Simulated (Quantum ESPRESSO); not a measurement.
# TlF under changes of volume

One of the cells (21.633 Å³/atom); the others are scaled copies at fixed shape and fractional positions:

```
CELL_PARAMETERS angstrom
0.00000 2.74750 3.04000
2.59000 0.00000 3.04000
2.59000 2.74750 0.00000
ATOMIC_POSITIONS crystal
Tl 0.00000 0.00000 0.00000
F 0.50000 0.50000 0.50000
```

- Program: Quantum ESPRESSO 7.5
- Functional: PBE
- Potentials or basis: SSSP 1.3 efficiency PBE
- Cutoff: 748 eV
- Density cutoff: 5987 eV
- k mesh: 8 × 8 × 8
- Occupations: fermi-dirac, width 0.05 eV
- Spin: no spin polarisation

```tsv
volume (Å³/atom)	energy over the lowest point (meV/atom)	pressure (GPa)	gap on the mesh (eV)
20.335	?	?	?
20.767	46.19	5.5	1.78
21.200	31.93	4.5	1.86
21.633	20.45	3.5	1.94
22.065	11.48	2.6	2.01
22.498	4.75	1.8	2.08
22.931	0.00	1.1	2.14
```

Problem. What does the run at 20.335 Å³/atom give?

Solution. Energy over the lowest point 63.59 meV/atom; pressure 6.8 GPa; gap on the mesh 1.69 eV.

Worked out: A Birch-Murnaghan fit of order 3 (a polynomial in V^(-2/3)) to the other rows has no minimum within the range. It gives 63.53 meV/atom at 20.335 Å³/atom, against the run's 63.59, and -dE/dV = 7.0 GPa, against 6.8. A straight line through the other rows of the gap, of slope 3.65 eV per unit of ln V (its deformation potential), extrapolates to 1.71 eV, against the run's 1.69.

Energies are extrapolated to zero smearing.

Caveats: spin-orbit coupling is left out, which as a rule narrows the gap of such compounds by several tenths of an eV.

A mesh can miss the band edges.

Time and hardware: 7 timed runs behind this (PBE single point; inputs of 2 atoms) needed 57 to 72 s of wall time each (median 67 s), on one thread of Arm Neoverse V1. Launch command: `OMP_NUM_THREADS=1 pw.x -in pw.in > pw.out`. The hosts were shared with other jobs.
